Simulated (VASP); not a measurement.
# Ba3V2O8 (R-3m) in VASP: a series of runs

The runs below take Ba3V2O8 through electric field gradients, with PBE.

All numbers are computed with VASP 6.6.1; they aren't measurements. Logs are shortened: lines on timing, memory, paths and dates and some standing lists are left out, and cuts for length are marked.

## (1) The structure

The structure is trigonal, space group R-3m (No. 166). The conventional cell has a = 5.791 Å, b = 5.791 Å, c = 21.321 Å, α = 90.00°, β = 90.00°, γ = 120.00°. Ba (site symmetry -3m) is surrounded by 6 O at 2.78 Å. Around Ba (site symmetry 3m) lie 10 O at 2.62 to 2.95 Å. V (site symmetry 3m) is surrounded by 4 O at 1.70 to 1.73 Å. Around O (site symmetry 3m) lie 1 V at 1.70 Å. Around O (site symmetry m) lie 1 V at 1.73 Å.

## (2) Electric field gradients, PBE

Contents of INCAR:

```
  PREC = Accurate
  ENCUT = 520
  EDIFF = 1E-8
  ISMEAR = -1
  SIGMA = 0.02
  LREAL = F
  LASPH = T
  NELM = 100
  ALGO = Fast
  ISIF = 2
  LWAVE = F
  LCHARG = F
  GGA = PE
  LEFG = T
  NBANDS = 64
```

Contents of KPOINTS:

```
Automatic mesh
0
Gamma
  4 4 4
```

Contents of POSCAR:

```
Ba3V2O8
1.0
    2.8953365391      1.6716233302      7.1070000000
   -2.8953365391      1.6716233302      7.1070000000
    0.0000000000     -3.3432466605      7.1070000000
Ba V O
3 2 8
Direct
    0.0000000000      0.0000000000      0.0000000000
    0.2053000000      0.2053000000      0.2053000000
    0.7947000000      0.7947000000      0.7947000000
    0.4076000000      0.4076000000      0.4076000000
    0.5924000000      0.5924000000      0.5924000000
    0.3280000000      0.3280000000      0.3280000000
    0.6720000000      0.6720000000      0.6720000000
    0.7264000000      0.2398000000      0.7264000000
    0.7264000000      0.7264000000      0.2398000000
    0.2398000000      0.7264000000      0.7264000000
    0.2736000000      0.7602000000      0.2736000000
    0.7602000000      0.2736000000      0.2736000000
    0.2736000000      0.2736000000      0.7602000000
```

Potentials or basis: VASP PAW PBE potentials, release 64 (Ba_sv, V_sv, O).

On the command line:

```sh
$ cat potpaw_PBE.64/Ba_sv/POTCAR potpaw_PBE.64/V_sv/POTCAR potpaw_PBE.64/O/POTCAR > POTCAR
$ mpirun -np 1 vasp_std > vasp.out
```

OUTCAR:

```text
PREC = Accurate
   ENCUT = 520
   EDIFF = 1E-8
   ISMEAR = -1
   LREAL = F
   LASPH = T
   NELM = 100
   ISIF = 2
   GGA = PE

 ion  position               nearest neighbor table
   1  0.000  0.000  0.000-   9 2.78  13 2.78  10 2.78  11 2.78  12 2.78   8 2.78   7 3.35   6 3.35
                             7 3.35   7 3.35   6 3.35   6 3.35   4 3.70   5 3.70   4 3.70   5 3.70
   2  0.205  0.205  0.205-   6 2.62  11 2.78  12 2.78  13 2.78   8 2.95  10 2.95   8 2.95  10 2.95
                             9 2.95   9 2.95   5 3.53   5 3.53   5 3.53   3 3.73   3 3.73   3 3.73
   3  0.795  0.795  0.795-   7 2.62   8 2.78  10 2.78   9 2.78  12 2.95  11 2.95  11 2.95  12 2.95
                            13 2.95  13 2.95   4 3.53   4 3.53   4 3.53   2 3.73   2 3.73   2 3.73
   4  0.408  0.408  0.408-   6 1.70  13 1.73  12 1.73  11 1.73   3 3.53   3 3.53   3 3.53   1 3.70
                             1 3.70   1 3.70
   5  0.592  0.592  0.592-   7 1.70   9 1.73   8 1.73  10 1.73   2 3.53   2 3.53   2 3.53   1 3.70
                             1 3.70   1 3.70
   6  0.328  0.328  0.328-   4 1.70   2 2.62   1 3.35   1 3.35   1 3.35
   7  0.672  0.672  0.672-   5 1.70   3 2.62   1 3.35   1 3.35   1 3.35
   8  0.726  0.240  0.726-   5 1.73   1 2.78   3 2.78   2 2.95   2 2.95
   9  0.726  0.726  0.240-   5 1.73   1 2.78   3 2.78   2 2.95   2 2.95
  10  0.240  0.726  0.726-   5 1.73   1 2.78   3 2.78   2 2.95   2 2.95
  11  0.274  0.760  0.274-   4 1.73   1 2.78   2 2.78   3 2.95   3 2.95
  12  0.760  0.274  0.274-   4 1.73   1 2.78   2 2.78   3 2.95   3 2.95
  13  0.274  0.274  0.760-   4 1.73   1 2.78   2 2.78   3 2.95   3 2.95

  LATTYP: Found a trigonal (rhomboedric) cell.
 ALAT       =     7.8540911144
 COS(alpha) =     0.7282082765

  Lattice vectors:

 A1 = (   2.8953365391,   1.6716233302,   7.1070000000)
 A2 = (  -2.8953365391,   1.6716233302,   7.1070000000)
 A3 = (   0.0000000000,  -3.3432466605,   7.1070000000)

Analysis of symmetry for initial positions (statically):
=====================================================================
 Subroutine PRICEL returns:
 Original cell was already a primitive cell.

 Routine SETGRP: Setting up the symmetry group for a
 trigonal (rhombohedral) supercell.

 Subroutine GETGRP returns: Found 12 space group operations
 (whereof 12 operations were pure point group operations)
 out of a pool of 12 trial point group operations.

The static configuration has the point symmetry D_3d.

Analysis of symmetry for dynamics (positions and initial velocities):
=====================================================================
[... 1069 lines left out ...]
      0.00000      0.00000      0.00000        -0.000000      0.000000     -0.000000
      0.00000     -0.00000      4.37720         0.000000      0.000000     -0.037818
      0.00000     -0.00000     16.94380         0.000000     -0.000000      0.037818
      0.00000     -0.00000      8.69044         0.000000     -0.000000      0.803109
      0.00000     -0.00000     12.63056         0.000000      0.000000     -0.803109
      0.00000     -0.00000      6.99329         0.000000      0.000000     -0.318016
      0.00000     -0.00000     14.32771         0.000000     -0.000000      0.318016
      1.40887     -0.81341     12.02931        -0.163865      0.094607      0.256666
      0.00000      1.62682     12.02931         0.000000     -0.189215      0.256666
     -1.40887     -0.81341     12.02931         0.163865      0.094607      0.256666
     -1.40887      0.81341      9.29169         0.163865     -0.094607     -0.256666
      1.40887      0.81341      9.29169        -0.163865     -0.094607     -0.256666
      0.00000     -1.62682      9.29169         0.000000      0.189215     -0.256666
 -----------------------------------------------------------------------------------
    total drift:                               -0.000000     -0.000000      0.000000

  FREE ENERGIE OF THE ION-ELECTRON SYSTEM (eV)
  ---------------------------------------------------
  free  energy   TOTEN  =      -100.6538287606 eV

  energy  without entropy=     -100.6538287606  energy(sigma->0) =     -100.65382876

 Electric field gradients (V/A^2)
---------------------------------------------------------------------
 ion       V_xx      V_yy      V_zz      V_xy      V_xz      V_yz
---------------------------------------------------------------------
   1     103.086   103.086  -206.172     0.000    -0.000     0.000
   2      51.621    51.621  -103.243    -0.000     0.000     0.000
   3      51.621    51.621  -103.243     0.000    -0.000     0.000
   4       8.872     8.872   -17.743    -0.000    -0.000     0.000
   5       8.872     8.872   -17.743    -0.000    -0.000     0.000
   6      -0.907    -0.907     1.814    -0.000     0.000     0.000
   7      -0.907    -0.907     1.814    -0.000     0.000     0.000
   8       3.641     6.946   -10.587     2.862   -12.193     7.040
   9       8.599     1.988   -10.587     0.000     0.000   -14.080
  10       3.641     6.946   -10.587    -2.862    12.193     7.040
  11       3.641     6.946   -10.587     2.862   -12.193     7.040
  12       3.641     6.946   -10.587    -2.862    12.193     7.040
  13       8.599     1.988   -10.587     0.000     0.000   -14.080
---------------------------------------------------------------------

 Electric field gradients after diagonalization (V/A^2)
 (convention: |V_zz| > |V_xx| > |V_yy|)
----------------------------------------------------------------------
 ion       V_xx      V_yy      V_zz     asymmetry (V_yy - V_xx)/ V_zz
----------------------------------------------------------------------
   1     103.086   103.086  -206.172       0.000
   2      51.621    51.621  -103.243       0.000
   3      51.621    51.621  -103.243       0.000
   4       8.872     8.872   -17.743       0.000
   5       8.872     8.872   -17.743       0.000
   6      -0.907    -0.907     1.814       0.000
   7      -0.907    -0.907     1.814       0.000
   8      11.120     8.599   -19.719       0.128
   9      11.120     8.599   -19.719       0.128
  10      11.120     8.599   -19.719       0.128
  11      11.120     8.599   -19.719       0.128
  12      11.120     8.599   -19.719       0.128
  13      11.120     8.599   -19.719       0.128
----------------------------------------------------------------------

           NMR quadrupolar parameters

 Cq : quadrupolar parameter    Cq=e*Q*V_zz/h
 eta: asymmetry parameters     (V_yy - V_xx)/ V_zz
 Q  : nuclear electric quadrupole moment in mb (millibarn)
----------------------------------------------------------------------
 ion       Cq(MHz)       eta       Q (mb)
----------------------------------------------------------------------
   1      -0.499       0.000       1.000
   2      -0.250       0.000       1.000
   3      -0.250       0.000       1.000
   4      -0.043       0.000       1.000
   5      -0.043       0.000       1.000
   6       0.004       0.000       1.000
   7       0.004       0.000       1.000
   8      -0.048       0.128       1.000
   9      -0.048       0.128       1.000
  10      -0.048       0.128       1.000
  11      -0.048       0.128       1.000
  12      -0.048       0.128       1.000
  13      -0.048       0.128       1.000
----------------------------------------------------------------------
```

OSZICAR:

```text
N       E                     dE             d eps       ncg     rms          rms(c)
DAV:   1     0.109139653527E+04    0.10914E+04   -0.56644E+04  1720   0.159E+03
DAV:   2    -0.330935799202E+02   -0.11245E+04   -0.10968E+04  2136   0.418E+02
DAV:   3    -0.124784287962E+03   -0.91691E+02   -0.91271E+02  1888   0.133E+02
[... 26 lines left out ...]
RMM:  30    -0.100653828681E+03   -0.38153E-07   -0.41718E-07  1248   0.762E-04    0.195E-03
RMM:  31    -0.100653828712E+03   -0.30714E-07   -0.34372E-07  1079   0.668E-04    0.197E-03
RMM:  32    -0.100653828733E+03   -0.21297E-07   -0.23983E-07  1124   0.623E-04    0.198E-03
RMM:  33    -0.100653828748E+03   -0.14867E-07   -0.15451E-07  1149   0.566E-04    0.201E-03
RMM:  34    -0.100653828758E+03   -0.10486E-07   -0.11276E-07  1052   0.519E-04    0.201E-03
RMM:  35    -0.100653828761E+03   -0.23720E-08   -0.26826E-08   992   0.485E-04
   1 F= -.10065383E+03 E0= -.10065383E+03  d E =-.532534E-13
```

Wall time 11 min (1 thread of Intel Xeon 6975P-C (Granite Rapids), shared host); peak memory 0.52 GiB.

What came out:

```
Free energy            : -100.6538 eV
Pressure               : 2.8 GPa
Largest force          : 0.803 eV/Å
Band gap on the k mesh : 3.66 eV, indirect (least direct gap 3.86 eV)
```

Forces on the atoms (eV/Å):
```
Ba   0.000  0.000  0.000
Ba   0.000  0.000 -0.038
Ba   0.000  0.000  0.038
V    0.000  0.000  0.803
V    0.000  0.000 -0.803
O    0.000  0.000 -0.318
O    0.000  0.000  0.318
O   -0.164  0.095  0.257
O    0.000 -0.189  0.257
O    0.164  0.095  0.257
O    0.164 -0.095 -0.257
O   -0.164 -0.095 -0.257
O    0.000  0.189 -0.257
```

Stress tensor (GPa, compression positive):
```
2.21 0.00 0.00
0.00 2.21 0.00
0.00 0.00 3.93
```

Levels at points of the mesh, in eV from the valence-band top:
```
           k point  band 49  band 50  band 51  band 52  band 53  band 54  band 55  band 56
(0.00, 0.00, 0.00)    -0.32    -0.32    -0.31    -0.09     3.88     3.88     3.99     3.99
(0.50, 0.00, 0.00)    -0.45    -0.30    -0.20    -0.19     3.66     4.03     4.13     4.21
(0.50, 0.50, 0.00)    -0.40    -0.34    -0.29    -0.12     3.92     3.94     4.01     4.13
(0.50, 0.50, 0.50)    -0.31    -0.10     0.00     0.00     3.91     3.91     3.94     3.94
```

Electric field gradients, principal values (V/Å²):
| atom | Vxx | Vyy | Vzz |
| --- | --- | --- | --- |
| 1 Ba | 103.086 | 103.086 | -206.172 |
| 2 Ba | 51.621 | 51.621 | -103.243 |
| 3 Ba | 51.621 | 51.621 | -103.243 |
| 4 V | 8.872 | 8.872 | -17.743 |
| 5 V | 8.872 | 8.872 | -17.743 |
| 6 O | -0.907 | -0.907 | 1.814 |
| 7 O | -0.907 | -0.907 | 1.814 |
| 8 O | 8.599 | 11.120 | -19.719 |
| 9 O | 8.599 | 11.120 | -19.719 |
| 10 O | 8.599 | 11.120 | -19.719 |
| 11 O | 8.599 | 11.120 | -19.719 |
| 12 O | 8.599 | 11.120 | -19.719 |
| 13 O | 8.599 | 11.120 | -19.719 |

Caveat: spin-orbit coupling is left out, which moves the levels of the heavy elements. A k mesh can miss the band edges.

## (3) Electric field gradients, PBE

Contents of INCAR:

```
SYSTEM = Ba3V2O8
  ALGO = Fast
  EDIFF = 1E-8
  ENCUT = 520
  GGA = PE
  ISIF = 2
  ISMEAR = -1
  LASPH = .True.
  LCHARG = .False.
  LEFG = .True.
  LREAL = .False.
  LWAVE = .False.
  NBANDS = 64
  NELM = 100
  PREC = Accurate
  SIGMA = 0.02
```

Contents of KPOINTS:

```
k-points
0
Gamma
  4 4 4
  0 0 0
```

Contents of POSCAR:

```
Ba3V2O8
1.0
    2.8953365391      1.6716233302      7.1070000000
   -2.8953365391      1.6716233302      7.1070000000
    0.0000000000     -3.3432466605      7.1070000000
Ba V O
3 2 8
Direct
    0.0000000000      0.0000000000      0.0000000000
    0.2052628701      0.2052628701      0.2052628701
    0.7947371299      0.7947371299      0.7947371299
    0.4070658341      0.4070658341      0.4070658341
    0.5929341659      0.5929341659      0.5929341659
    0.3270405398      0.3270405398      0.3270405398
    0.6729594602      0.6729594602      0.6729594602
    0.7275485032      0.2419103607      0.7275485032
    0.7275485032      0.7275485032      0.2419103607
    0.2419103607      0.7275485032      0.7275485032
    0.2724514968      0.7580896393      0.2724514968
    0.7580896393      0.2724514968      0.2724514968
    0.2724514968      0.2724514968      0.7580896393
```

Potentials or basis: VASP PAW PBE potentials, release 64 (Ba_sv, V_sv, O).

On the command line:

```sh
$ cat potpaw_PBE.64/Ba_sv/POTCAR potpaw_PBE.64/V_sv/POTCAR potpaw_PBE.64/O/POTCAR > POTCAR
$ mpirun -np 1 vasp_std > vasp.out
```

OUTCAR:

```text
SYSTEM = Ba3V2O8
   EDIFF = 1E-8
   ENCUT = 520
   GGA = PE
   ISIF = 2
   ISMEAR = -1
   LASPH = .True.
   LREAL = .False.
   NELM = 100
   PREC = Accurate

 ion  position               nearest neighbor table
   1  0.000  0.000  0.000-   9 2.76  13 2.76  10 2.76  11 2.76  12 2.76   8 2.76   7 3.35   6 3.35
                             7 3.35   7 3.35   6 3.35   6 3.35   4 3.69   5 3.69   4 3.69   5 3.69
   2  0.205  0.205  0.205-   6 2.60  11 2.81  12 2.81  13 2.81   8 2.95  10 2.95   8 2.95  10 2.95
                             9 2.95   9 2.95   5 3.54   5 3.54   5 3.54   3 3.73   3 3.73   3 3.73
   3  0.795  0.795  0.795-   7 2.60   8 2.81  10 2.81   9 2.81  12 2.95  11 2.95  11 2.95  12 2.95
                            13 2.95  13 2.95   4 3.54   4 3.54   4 3.54   2 3.73   2 3.73   2 3.73
   4  0.407  0.407  0.407-   6 1.71  13 1.72  12 1.72  11 1.72   3 3.54   3 3.54   3 3.54   1 3.69
                             1 3.69   1 3.69
   5  0.593  0.593  0.593-   7 1.71   9 1.72   8 1.72  10 1.72   2 3.54   2 3.54   2 3.54   1 3.69
                             1 3.69   1 3.69
   6  0.327  0.327  0.327-   4 1.71   2 2.60   1 3.35   1 3.35   1 3.35
   7  0.673  0.673  0.673-   5 1.71   3 2.60   1 3.35   1 3.35   1 3.35
   8  0.728  0.242  0.728-   5 1.72   1 2.76   3 2.81   2 2.95   2 2.95
   9  0.728  0.728  0.242-   5 1.72   1 2.76   3 2.81   2 2.95   2 2.95
  10  0.242  0.728  0.728-   5 1.72   1 2.76   3 2.81   2 2.95   2 2.95
  11  0.272  0.758  0.272-   4 1.72   1 2.76   2 2.81   3 2.95   3 2.95
  12  0.758  0.272  0.272-   4 1.72   1 2.76   2 2.81   3 2.95   3 2.95
  13  0.272  0.272  0.758-   4 1.72   1 2.76   2 2.81   3 2.95   3 2.95

  LATTYP: Found a trigonal (rhomboedric) cell.
[... 1130 lines left out ...]
  11       3.368     6.541    -9.909     2.748   -10.569     6.102
  12       3.368     6.541    -9.909    -2.748    10.569     6.102
  13       8.127     1.782    -9.909     0.000     0.000   -12.204
---------------------------------------------------------------------

 Electric field gradients after diagonalization (V/A^2)
 (convention: |V_zz| > |V_xx| > |V_yy|)
----------------------------------------------------------------------
 ion       V_xx      V_yy      V_zz     asymmetry (V_yy - V_xx)/ V_zz
----------------------------------------------------------------------
   1     104.377   104.377  -208.753       0.000
   2      55.365    55.365  -110.730       0.000
   3      55.365    55.365  -110.730       0.000
   4       4.287     4.287    -8.574       0.000
   5       4.287     4.287    -8.574       0.000
   6      -2.089    -2.089     4.179       0.000
   7      -2.089    -2.089     4.179       0.000
   8       9.468     8.127   -17.596       0.076
   9       9.468     8.127   -17.596       0.076
  10       9.468     8.127   -17.596       0.076
  11       9.468     8.127   -17.596       0.076
  12       9.468     8.127   -17.596       0.076
  13       9.468     8.127   -17.596       0.076
----------------------------------------------------------------------

           NMR quadrupolar parameters

 Cq : quadrupolar parameter    Cq=e*Q*V_zz/h
 eta: asymmetry parameters     (V_yy - V_xx)/ V_zz
 Q  : nuclear electric quadrupole moment in mb (millibarn)
----------------------------------------------------------------------
 ion       Cq(MHz)       eta       Q (mb)
----------------------------------------------------------------------
   1      -0.505       0.000       1.000
   2      -0.268       0.000       1.000
   3      -0.268       0.000       1.000
   4      -0.021       0.000       1.000
   5      -0.021       0.000       1.000
   6       0.010       0.000       1.000
   7       0.010       0.000       1.000
   8      -0.043       0.076       1.000
   9      -0.043       0.076       1.000
  10      -0.043       0.076       1.000
  11      -0.043       0.076       1.000
  12      -0.043       0.076       1.000
  13      -0.043       0.076       1.000
----------------------------------------------------------------------
```

OSZICAR:

```text
N       E                     dE             d eps       ncg     rms          rms(c)
DAV:   1     0.109260963155E+04    0.10926E+04   -0.56651E+04  1720   0.159E+03
DAV:   2    -0.328729471426E+02   -0.11255E+04   -0.10978E+04  2136   0.419E+02
DAV:   3    -0.124615908782E+03   -0.91743E+02   -0.91320E+02  1888   0.133E+02
[... 25 lines left out ...]
RMM:  29    -0.100671882748E+03   -0.58531E-07   -0.46316E-07  1400   0.753E-04    0.164E-04
RMM:  30    -0.100671882780E+03   -0.31847E-07   -0.27352E-07  1373   0.651E-04    0.382E-05
RMM:  31    -0.100671882791E+03   -0.11616E-07   -0.14601E-07  1071   0.523E-04    0.278E-05
RMM:  32    -0.100671882809E+03   -0.17406E-07   -0.15917E-07  1120   0.500E-04    0.248E-05
RMM:  33    -0.100671882817E+03   -0.80017E-08   -0.78270E-08  1070   0.453E-04
   1 F= -.10067188E+03 E0= -.10067188E+03  d E =-.560958E-13
```

stdout:

```text
POSCAR found type information on POSCAR BaV O
 POSCAR found :  3 types and      13 ions
 scaLAPACK will be used
 LDA part: xc-table for (Slater+PW92), standard interpolation
 POSCAR, INCAR and KPOINTS ok, starting setup
 FFT: planning ... GRIDC
 FFT: planning ... GRID_SOFT
 FFT: planning ... GRID
 WAVECAR not read
 entering main loop
WARNING in EDDRMM: call to ZHEGV failed, returncode =   8  4     43
[... 58 lines left out ...]
 num prob  num prob  num prob  num prob  num prob  num prob  num prob WARNING in EDDRMM: call to ZHEGV failed, returncode =   8  4     54
 num prob  num prob  num prob  num prob  num prob  num prob  num prob  num prob  num prob  num prob  num prob  num prob  num prob  num prob RMM:  33    -0.100671882817E+03   -0.80017E-08   -0.78270E-08  1070   0.453E-04
ion   1

ion   2

ion   3
[... 20 lines left out ...]
ion   9

ion  10
     0.
```

Wall time 13 min (1 thread of Intel Xeon 6975P-C (Granite Rapids), shared host); peak memory 0.56 GiB.

What came out:

```yaml
Free_energy: -100.6719 eV
Pressure: 3.4 GPa
Largest_force: 0.087 eV/Å
Band_gap_on_the_k_mesh: 3.70 eV, indirect (least direct gap 3.87 eV)
```

Forces in eV/Å, atoms in the order of the input:
```
Ba   0.000  0.000  0.000
Ba   0.000  0.000 -0.037
Ba   0.000  0.000  0.037
V    0.000  0.000  0.033
V    0.000  0.000 -0.033
O    0.000  0.000 -0.052
O    0.000  0.000  0.052
O    0.057 -0.033 -0.057
O    0.000  0.066 -0.057
O   -0.057 -0.033 -0.057
O   -0.057  0.033  0.057
O    0.057  0.033  0.057
O    0.000 -0.066  0.057
```

Levels at points of the mesh, in eV from the valence-band top:
| k point | band 49 | band 50 | band 51 | band 52 | band 53 | band 54 | band 55 | band 56 |
| --- | --- | --- | --- | --- | --- | --- | --- | --- |
| (0.00, 0.00, 0.00) | -0.34 | -0.29 | -0.29 | -0.15 | 3.93 | 3.93 | 4.03 | 4.03 |
| (0.50, 0.00, 0.00) | -0.43 | -0.27 | -0.21 | -0.18 | 3.70 | 4.08 | 4.16 | 4.25 |
| (0.50, 0.50, 0.00) | -0.38 | -0.33 | -0.29 | -0.12 | 3.96 | 3.99 | 4.06 | 4.15 |
| (0.50, 0.50, 0.50) | -0.33 | -0.16 | 0.00 | 0.00 | 3.94 | 3.94 | 3.99 | 3.99 |

Electric field gradients, principal values (V/Å²):
```tsv
atom	Vxx	Vyy	Vzz
1 Ba	104.377	104.377	-208.753
2 Ba	55.365	55.365	-110.730
3 Ba	55.365	55.365	-110.730
4 V	4.287	4.287	-8.574
5 V	4.287	4.287	-8.574
6 O	-2.089	-2.089	4.179
7 O	-2.089	-2.089	4.179
8 O	8.127	9.468	-17.596
9 O	8.127	9.468	-17.596
10 O	8.127	9.468	-17.596
11 O	8.127	9.468	-17.596
12 O	8.127	9.468	-17.596
13 O	8.127	9.468	-17.596
```

Caveat: spin-orbit coupling is left out, which moves the levels of the heavy elements. A k mesh can miss the band edges.
